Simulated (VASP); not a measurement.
Write the native input for VASP 6.6.1 that does the following.

| Property | Result |
| --- | --- |
| Task | single point |
| Functional | PBE |
| Potentials or basis | VASP PAW PBE potentials, release 64 (Ta_pv, N) |
| Cutoff | 520 eV |
| k mesh | 7 × 7 × 7 |
| Occupations | gaussian, width 0.05 eV |
| Spin | collinear spin, ferromagnetic start |
| Starting moments | [0.5, 0.0] μB |
| Hubbard terms | Ta d U = 7 eV |
| Further INCAR settings | ALGO = Fast; EDIFF = 1e-07; NBANDS = 19 |

The structure of TaN lies in POSCAR:

```
TaN
1.0
    0.0000000000      2.1790013100      2.1790013100
    2.1790013100      0.0000000000      2.1790013100
    2.1790013100      2.1790013100      0.0000000000
Ta N
1 1
Direct
    0.5000000000      0.5000000000      0.5000000000
    0.0000000000      0.0000000000      0.0000000000
```

One way to write it, as run:

INCAR

```
SYSTEM = TaN
  ALGO = Fast
  EDIFF = 1E-7
  ENCUT = 520
  GGA = PE
  ISIF = 2
  ISMEAR = 0
  ISPIN = 2
  LASPH = .TRUE.
  LCHARG = .FALSE.
  LDAU = .TRUE.
  LDAUJ = 0 0
  LDAUL = 2 -1
  LDAUPRINT = 1
  LDAUTYPE = 2
  LDAUU = 7 0
  LMAXMIX = 4
  LORBIT = 11
  LREAL = .FALSE.
  LWAVE = .FALSE.
  MAGMOM = 0.5 0
  NBANDS = 19
  NELM = 60
  PREC = Accurate
  SIGMA = 0.05
```

KPOINTS

```
k-points
0
G
  7 7 7
  0 0 0
```

Potentials or basis: VASP PAW PBE potentials, release 64 (Ta_pv, N).

Launch:

```console
$ cat potpaw_PBE.64/Ta_pv/POTCAR potpaw_PBE.64/N/POTCAR > POTCAR
$ mpirun -np 1 vasp_std > vasp.out
```

Results of the run:

```
Pressure                                              : 38.9 GPa
Band gap on the k mesh                                : none (metal or under the smearing width)
Net moment                                            : 0.00 μB per cell
Valence electrons inside the program's atomic spheres : Ta 8.79; N 3.85
```

Caveat: the pressure on the cell as given is tens of GPa.

Run time: 21 s on 1 thread of Intel(R) Xeon(R) Platinum 8375C CPU @ 2.90GHz (Ice Lake) (shared host), peak memory 0.15 GiB.
